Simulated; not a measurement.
Does relaxation matter for the field gradients of K3SnHF8?

Start: an entry of the Crystallography Open Database (COD), taken as it stands.

Space group C2/c (No. 15); a = 8.7630, b = 14.0700, c = 6.8280 Å, β = 93.08°.

```
site  Wyckoff  site symmetry       x       y       z
  K1       8f              1  0.2210  0.0990  0.7800
  K5       4e              2  0.5000  0.8440  0.7500
  Sn       4e              2  0.5000  0.6760  0.2500
   H       4b             -1  0.5000  0.0000  0.0000
 F11       4e              2  0.5000  0.5360  0.2500
 F13       8f              1  0.5430  0.6770  0.5490
 F17       8f              1  0.3780  0.0160  0.4780
 F21       4e              2  0.5000  0.8220  0.2500
 F23       8f              1  0.2180  0.1800  0.1940
```

One atom of each set is listed; the run and its k-mesh use a cell of 26 atoms with edges of 8.29, 8.29, 6.83 Å.

Method: Kohn–Sham DFT, PBE, plane waves and PAW, scalar-relativistic, 420 eV cutoff, Γ-centred 3×3×4 k-points, Fermi–Dirac smearing 0.02 eV.

The largest force at the start is 1.5 eV/Å. Relaxing the ions at fixed cell moves them by 0.431 Å at most (atom 18, F) and 0.191 Å rms. End positions:

K1 (0.2198, 0.1006, 0.7954)
K5 (0.5000, 0.8537, 0.7500)
Sn (0.5000, 0.6819, 0.2500)
H (0.5000, 0.0000, 0.0000)
F11 (0.5000, 0.5403, 0.2500)
F13 (0.5411, 0.6848, 0.5406)
F17 (0.3748, 0.0054, 0.5368)
F21 (0.5000, 0.8237, 0.2500)
F23 (0.2207, 0.1868, 0.1955)

```json
{"site": "K1", "moved (Å)": "0.108", "first shell before": "2 F at 2.42–2.48 Å; also 5 F at 2.70–3.05 Å", "first shell after": "8 F at 2.56–3.04 Å", "V_zz before (10²¹ V/m²)": "-3.44", "η before": "0.35"}
{"site": "K5", "moved (Å)": "0.137", "first shell before": "6 F at 2.50–2.76 Å", "first shell after": "8 F at 2.52–3.03 Å; also 2 F at 3.44 Å", "V_zz before (10²¹ V/m²)": "-2.47", "η before": "0.90"}
{"site": "Sn", "moved (Å)": "0.083", "first shell before": "6 F at 1.97–2.06 Å", "first shell after": "6 F at 1.99–2.00 Å", "V_zz before (10²¹ V/m²)": "6.40", "η before": "0.62"}
{"site": "H", "moved (Å)": "0.000", "first shell before": "2 F at 1.09 Å, angle 180°", "first shell after": "2 F at 1.14 Å, angle 180°", "V_zz before (10²¹ V/m²)": "1.62", "η before": "0.10"}
{"site": "F11", "moved (Å)": "0.061", "first shell before": "1 Sn at 1.97 Å", "first shell after": "1 Sn at 1.99 Å", "V_zz before (10²¹ V/m²)": "12.29", "η before": "0.05"}
{"site": "F13", "moved (Å)": "0.124", "first shell before": "1 Sn at 2.06 Å, 1 K at 2.42 Å; also 2 K at 2.76–2.87 Å", "first shell after": "1 Sn at 2.00 Å", "V_zz before (10²¹ V/m²)": "11.01", "η before": "0.02"}
{"site": "F17", "moved (Å)": "0.431", "first shell before": "1 H at 1.09 Å", "first shell after": "1 H at 1.14 Å", "V_zz before (10²¹ V/m²)": "9.21", "η before": "0.15"}
{"site": "F21", "moved (Å)": "0.023", "first shell before": "1 Sn at 2.05 Å", "first shell after": "1 Sn at 1.99 Å", "V_zz before (10²¹ V/m²)": "11.52", "η before": "0.04"}
{"site": "F23", "moved (Å)": "0.099", "first shell before": "1 Sn at 1.97 Å", "first shell after": "1 Sn at 1.99 Å", "V_zz before (10²¹ V/m²)": "12.04", "η before": "0.06"}
```

Q: What are V_zz and η after the relaxation?

A: 

| site | V_zz after | η after | change of V_zz |
| --- | --- | --- | --- |
| K1 | -1.90 | 0.38 | +1.54 |
| K5 | 2.40 | 0.96 | – |
| Sn | 2.71 | 0.29 | -3.69 |
| H | 0.85 | 0.23 | -0.77 |
| F11 | 12.20 | 0.06 | -0.09 |
| F13 | 11.02 | 0.02 | +0.01 |
| F17 | 10.56 | 0.13 | +1.35 |
| F21 | 10.78 | 0.06 | -0.74 |
| F23 | 11.44 | 0.04 | -0.60 |

The largest change of V_zz along a kept axis is on Sn, from 6.40 to 2.71. The whole tensor moves most on F17, by 5.66 along its most changed direction. In per cent, |V_zz| changes by -45 on K, -58 on Sn, -47 on H, -6 to +15 on F (all sites that start above 0.5, bar those whose gradient vanishes or changes sign or whose main axis turns by over 40°). Where |V_zz| stays above 0.1 and the axes keep their order, η moves most on Sn, from 0.62 to 0.29. On K5 the largest principal value lies along another axis in the second run, so the two V_zz can't be compared directly.

Without spin–orbit coupling (the program notes it for Sn) the gradients can shift by some per cent, and by up to a factor of two, as the program warns.
Before: At this cell the principal stresses reach 7 GPa in size with PBE, which can matter for small gradients.

Of two timed runs behind this (inputs of 26 atoms), the shorter took 74 s of wall time and the longer 6.7 min, on one thread of Arm Neoverse V2. Launch command: `dft run input.yaml --threads 1 --pin off --max-ram 3072MiB --backend cpu --events-out ev --progress --plain --runs-dir out`. The hosts were shared, so the times are rough. The program was a development build.
